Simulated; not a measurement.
**BaGaGeH: reading a single point**

```xyz
4
Lattice="2.1470 3.7187 0.0000 -2.1470 3.7187 0.0000 0.0000 0.0000 5.1410" Properties=species:S:1:pos:R:3 pbc="T T T"
Ge   -0.0002    2.4792    2.2811
Ba    0.0000    0.0000    0.0000
Ga    0.0002    4.9581    2.7926
H     0.0002    4.9581    4.4881
```

Method: PBE, no spin polarisation; PAW, plane waves to 420 eV, 9×9×7 Γ-centred mesh, fermi-dirac occupations (width 0.1 eV), atoms fixed.

Question: What is the formation energy?

Answer: -0.50 eV an atom against the elements' usual phases (free molecules for gases, crystals otherwise, with no correction for O₂ or N₂), so it is bound against them; other compounds may still compete. Relaxing would lower it.

Question: Is the cell too large or too small?

Answer: The pressure is 2.9 GPa (compression positive), so with the atoms held at these fractions the cell would first expand.

Question: Which atom feels the largest force, and which way?

Answer: The largest is on H4: 0.25 eV/Å, components (0.00, 0.00, 0.25). It makes 180° with the line to a nearest neighbour, Ga3 at 1.70 Å, pointing away from it.

Question: Is there a gap, and of what kind?

Answer: The gap is 0.36 eV, direct at the points sampled. A semilocal functional usually gives too small a gap.

Question: What do density and ELF say about some of the short contacts?

Answer: Ga–H at 1.70 Å: least valence density 0.58 e/Å³ and ELF 0.52 there. Ge–Ga at 2.53 Å: least valence density 0.39 e/Å³ and ELF 0.62 there. Ba–H at 2.56 Å: least valence density 0.17 e/Å³ and ELF 0.17 there, a closed-shell (ionic or weak) contact. Both are smooth PAW fields, read partly inside the augmentation spheres.

Origin: a database entry at a rescaled volume. Caveats: the mesh misses a band edge that the path finds.

Timing: the run behind this (4 atoms in its input) took 79 s of wall time on one thread (processor not recorded). The program was a development build.
